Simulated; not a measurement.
**BaReH9, one structure, two calculations**

Cell: a Materials Project structure (computed, not necessarily an observed phase), atoms as given.

Space group P6_3/mmc (No. 194); a = 5.2252, c = 9.6905 Å, γ = 120.00°.

| site | Wyckoff | site symmetry | x | y | z |
| --- | --- | --- | --- | --- | --- |
| Ba | 2a | -3m. | 0.0000 | 0.0000 | 0.5000 |
| Re | 2c | -6m2 | 0.6667 | 0.3333 | 0.7500 |
| H5 | 12k | .m. | 0.5332 | 0.0664 | 0.8736 |
| H9 | 6h | mm2 | 0.2994 | 0.1497 | 0.7500 |

One atom of each set is listed.

First run. Computed with an electronic-structure code: DFT, PBE, plane waves and PAW, scalar-relativistic, 420 eV cutoff, Γ-centred 6×6×3 k-points, Fermi–Dirac smearing 0.02 eV.

| site | V_zz (10²¹ V/m²) | η |
| --- | --- | --- |
| Ba | -2.83 | 0.00 |
| Re | 3.80 | 0.00 |
| H5 | 1.19 | 0.16 |
| H9 | 1.39 | 0.21 |

Second run. The same atoms and settings, except that the functional is r2SCAN and the cutoff is 500 eV.

Q: What does the second run give?

A: 

| site | V_zz | η | change of V_zz |
| --- | --- | --- | --- |
| Ba | -2.95 | 0.00 | -0.12 |
| Re | 3.58 | 0.00 | -0.22 |
| H5 | 1.17 | 0.17 | -0.02 |
| H9 | 1.37 | 0.23 | -0.02 |

The largest change of V_zz is on Re, from 3.80 to 3.58. In per cent, |V_zz| changes by +4 on Ba, -6 on Re, -1 on H (all sites that start above 0.5).

Spin–orbit coupling is left out, which by the program's warning shifts gradients at and beside heavy atoms such as Re by some per cent, and by up to a factor of two.

Of two timed runs behind this (inputs of 22 atoms), the shorter took 21 s of wall time and the longer 39 s, on one thread of Intel Xeon Platinum 8259CL (Skylake/Cascade Lake). Launch command: `dft run input.yaml --threads 1 --pin off --max-ram 2560MiB --backend cpu --events-out ev --progress --plain --runs-dir out`. The hosts were shared, so the times are rough. The program was a development build.
